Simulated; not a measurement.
The system is SiO2.

```
Si O
1.0
    -5.10850    3.97895    2.47825
     5.10850   -3.97895    2.47825
     5.10850    3.97895   -2.47825
Si O
4 8
Direct
  0.14340 0.89817 0.04157
  0.85660 0.10183 0.95843
  0.14340 0.60183 0.74523
  0.85660 0.39817 0.25477
  0.90569 0.90569 0.00000
  0.90569 0.40569 0.50000
  0.03390 0.70843 0.82547
  0.88296 0.20843 0.17453
  0.12464 0.73590 0.23008
  0.50582 0.89456 0.76992
  0.12464 0.39456 0.88874
  0.50582 0.23590 0.11126
```

* Program: an electronic-structure code
* Task: relaxation of cell and atoms
* Functional: BLYP
* Dispersion: D3(BJ)
* Potentials or basis: built-in PAW
* Cutoff: 420 eV (not typed: the program's choice for these potentials)
* k mesh: 6 × 6 × 6
* Occupations: fermi-dirac, width 0.05 eV
* Spin: no spin polarisation

At the start: volume 16.79 Å³/atom.

**Question.** Where does the relaxation end?

**Answer.** It ends after 13 steps and the volume is 17.65 Å³/atom (+5.1 %); space group Ima2 (No. 46, to 0.05 Å).

Step by step:
| step | energy change (eV) | largest force (eV/Å) | volume (Å³) |
| --- | --- | --- | --- |
| 1 | 0.0000 | 0.3681 | 201.50 |
| 2 | -0.0167 | 0.2393 | 203.26 |
| 3 | -0.0261 | 0.1131 | 206.25 |
| 4 | -0.0260 | 0.0734 | 208.45 |
| 5 | -0.0259 | 0.0076 | 208.55 |
| 6 | -0.0587 | 0.0083 | 208.55 |
| 7 | -0.0565 | 0.0138 | 210.26 |
| 8 | -0.0546 | 0.0049 | 210.94 |
| 9 | -0.0643 | 0.0053 | 210.94 |
| 10 | -0.0624 | 0.0059 | 211.70 |
| 11 | -0.0617 | 0.0032 | 211.92 |
| 12 | -0.0622 | 0.0004 | 211.77 |
| 13 | -0.0653 | 0.0007 | 211.77 |

Final structure:
```
Si O
1.0
    -5.03730    4.17684    2.51632
     5.03730   -4.17684    2.51632
     5.03730    4.17684   -2.51632
Si O
4 8
Cartesian
  4.0589 -2.9558 2.5146
  0.9784 7.1326 -0.0018
  6.0157 1.2211 -0.0018
  -0.9784 2.9558 2.5146
  0.0000 0.0000 4.6390
  0.0000 4.1768 2.1226
  7.5559 0.7158 -0.1759
  -2.5186 3.4610 2.3405
  4.3389 -1.6867 1.5310
  5.7357 1.6867 1.5310
  5.7357 2.4901 -0.9853
  -0.6984 1.6867 1.5310
```

Caveat: the plane-wave basis is chosen anew once the cell has moved, so the energies of steps on either side of that aren't comparable; the pressure holds a Pulay correction of +0.5 GPa for the finite cutoff; the PAW data sets come from PBE, with cores solved anew for the run's functional, which leaves a small shift of forces and pressure.

The BLYP+D3(BJ) cell relaxation behind this (12 atoms in its input) took 2.3 min of wall time on 4 threads of Arm Neoverse V2, with a peak memory of 0.76 GiB. The command was `dft run input.yaml --threads 4 --pin off --max-ram 11264MiB --backend cpu --events-out ev --progress --plain --runs-dir out`. The host was shared, and the program was a development build.
